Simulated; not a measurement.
**Calculated with an electronic-structure code: BaTiO3, settings compared**

Launch command:

```bash
dft run input.yaml --threads 1 --pin off --max-ram 2560MiB --backend cpu --events-out ev --progress --plain --runs-dir out
```

input.yaml:

```yaml
crystal:
  lattice:
    - [4.04014052, 0.0, 0.0]
    - [0.01128204, 4.04012034, 0.0]
    - [0.02256408, 0.02250353, 8.0802205]
  atoms:
    - { symbol: Ba, position: [0.0, 0.0, 0.0] }
    - { symbol: Ba, position: [0.0, 0.0, 0.5] }
    - { symbol: Ti, position: [0.488, 0.488, 0.244] }
    - { symbol: Ti, position: [0.488, 0.488, 0.744] }
    - { symbol: O, position: [0.5116, 0.5116, 0.00975] }
    - { symbol: O, position: [0.5116, 0.5116, 0.50975] }
    - { symbol: O, position: [0.0195, 0.5116, 0.2558] }
    - { symbol: O, position: [0.0195, 0.5116, 0.7558] }
    - { symbol: O, position: [0.5116, 0.0195, 0.2558] }
    - { symbol: O, position: [0.5116, 0.0195, 0.7558] }
  symmetry: { tolerance: 0.0003 }
kpoints:
  mp_grid: { grid: [5, 5, 3], shift: [0, 0, 0] }
magnetization:
  spin_polarized: false
scf:
  occupations: { method: fermi_dirac }
hamiltonian:
  pseudopotentials: { kind: paw }
  xc: r2scan
basis:
  ecutwfc: 500
output:
  forces: true
  stress: true
  eigenvalues: true
```

Origin of the cell: a database entry, scaled a little.

The smearing width isn't typed, so it takes its default of 0.1 eV.

Output of this run (shortened):

```
Warning: crystal.lattice misses the space group found at crystal.symmetry.tolerance 3.0e-4 in a digit that the deck types, which is why this is a warning: making the lattice exact moves one o […]
Pseudopotentials: kind: paw
Pseudopotential: Ba, paw, valence charge 10, recommended cutoff 500 eV (meta_gga), Ba.paw
Pseudopotential: Ti, paw, valence charge 12, recommended cutoff 500 eV (meta_gga), Ti.paw
Pseudopotential: O, paw, valence charge 6, recommended cutoff 500 eV (meta_gga), O.paw
Functional definition: r2SCAN
  exchange = r2scan_x(k0 = k0, k1 = k1, a1 = a1)
  correlation = r2scan_c
Crystal: 10 atoms, lattice volume = 131.891 Å³
Basis set: ecut = 500 eV, 3409 PW (Γ), exchange–correlation on 120×120×240 points (64 copies of the dense FFT grid, shifted against one another)
Bands: 50, of which v1, the nominal top of the filled ones, is band 40 counted from 1 (39 counted from 0)
[… 12 lines left out …]
Initial density: superposition of atomic densities (neutral atoms: chi_scale 0, normalization atom), corrected by the library's trained network
Functional: x = r2scan, c = r2scan; τ floored in thin density (d = 2e-4 eV/Å³)
SCF iter   1: F=—  HF=-20367.468004 eV  Δρ=2.10e-2  dr2=7.41e-1  dr2_τ=4.71e-1
SCF iter   2: F=—  HF=-20367.665472 eV  Δρ=1.14e-2  dr2=1.09e-1  dr2_τ=4.19e-2  defer=49
SCF iter   3: F=—  HF=-20367.650510 eV  Δρ=3.57e-3  dr2=1.16e-2  dr2_τ=8.49e-4  defer=49
SCF iter   4: F=—  HF=-20367.648941 eV  Δρ=1.50e-3  dr2=2.14e-3  dr2_τ=3.25e-4  defer=49
SCF iter   5: F=—  HF=-20367.648650 eV  Δρ=3.16e-4  dr2=1.01e-4  dr2_τ=8.33e-6  defer=49
SCF iter   6: F=—  HF=-20367.648648 eV  Δρ=7.97e-5  dr2=1.00e-5  dr2_τ=5.98e-7  defer=49
SCF iter   7: F=—  HF=-20367.648648 eV  Δρ=8.96e-6  dr2=7.99e-8  dr2_τ=2.00e-8
SCF iter   8: F=-20367.648648 eV  HF=-20367.648648 eV  Δρ=7.24e-6  dr2=6.56e-8  dr2_τ=6.48e-9
SCF 1 converged in 8 iterations: F = -20367.648648 eV  dr2 = 6.56e-8
SCF converged after 8 iterations
Free energy (F): -20367.648648 eV
Harris-Foulkes:  -20367.648648 eV  (|F-HF|=5.39e-8)
Internal energy: -20367.648646 eV  (E = F + TS)
E sigma→0 (E₀):  -20367.648647 eV
Entropy (-TS):   -0.000001 eV (-0.000 meV/atom)
Fermi energy:    10.907580 eV
--- Per-component energies (eV) ---
  E_band       = -378.332458
  E_kinetic    = 1944.100219
  E_local      = -4294.126540  (includes V_loc(G=0)·N_el)
  E_nonlocal   = 399.170883
  E_hartree    = 1673.838848
  E_xc         = -949.493958
  E_vxc        = -1207.151271  (∫ρ·V_xc dr)
  E_paw        = -13569.815870  (= ΣΔE_a)
  E_vpaw       = -641.733610  (= ΣTr[D̂ρ^β])
  E_aug_tail   = 0.006248  (compensation charges beyond the density's cutoff)
  E_vtau       = 73.725981  (kinetic-family band-sum trace: ∫τ·v_τ [+ j·A + Jᵃ·Aᵃ] dr)
  E_ewald      = -5570.770747
  E_core_change = -0.557728  (= ΣΔE_core)
  E_smearing   = -0.000001  (= −TS)
  Σ components = -20367.648648   (vs F -20367.648648, Δ=0.00e0)
--- Forces (eV/Å), atoms counted from 1 ---
  atom   1  Ba    -0.007993    -0.007971    -0.008103
[… 4 lines left out …]
  atom   6  O     -0.013312    -0.013275     0.205323
  atom   7  O      0.204133    -0.011619    -0.011431
  atom   8  O      0.204133    -0.011619    -0.011431
  atom   9  O     -0.011049     0.204164    -0.011431
  atom  10  O     -0.011049     0.204164    -0.011431
  max |Σ_I F_I| component: 1.72e-4 eV/Å
--- Stress (GPa, compression-positive) ---
       -2.981818       0.082606       0.083177
        0.082606      -2.982279       0.082945
        0.083178       0.082946      -2.981765
  P = ⅓ Tr σ = -2.9820 GPa (-29.820 kbar)
```

The same input was run again with these changes:

1. `hamiltonian.hubbard` default → { sites: [{ species: Ti, l: d, u_eff: 3.0 }], double_counting: fll }; `scf.mixing.algorithm` default → anderson; `scf.mixing.beta` default → 0.3; `scf.mixing.ndim` default → 4; `scf.initial_density.chi_scale` default → 0.1
2. `scf.occupations.method` fermi_dirac → gaussian; `scf.occupations.width` default → 0.1
3. `hamiltonian.hubbard` default → { sites: [{ species: Ti, l: d, u_eff: 8.0 }], double_counting: amf }; `kpoints.mp_grid.grid` [5, 5, 3] → [2, 2, 1]
4. `scf.max_iter` default → 2

| run | end | SCF iterations | P (GPa) | max force component (eV/Å) | moment (μB) | ΔE(σ→0) (meV/atom) |
| --- | --- | --- | --- | --- | --- | --- |
| base | converged | 8 | -2.98 | 0.205 | – | 0 |
| 1 | converged | 12 | -1.98 | 0.047 | – | – |
| 2 | converged | 9 | -2.98 | 0.205 | – | 0.00 |
| 3 | converged | 9 | -1.69 | 1.321 | – | – |
| 4 | SCF not converged | 2 | – | – | – | – |

Energies are compared only where functional, datasets, charge and starting cell are the same.

Not properties of the system: run 3 (too coarse or loose: `kpoints.mp_grid.grid` = [2, 2, 1]).

The base run took 38 s on 1 thread of Intel(R) Xeon(R) CPU @ 2.80GHz (Skylake/Cascade Lake), on a shared host, peak memory 0.67 GiB, from the program's own first density.
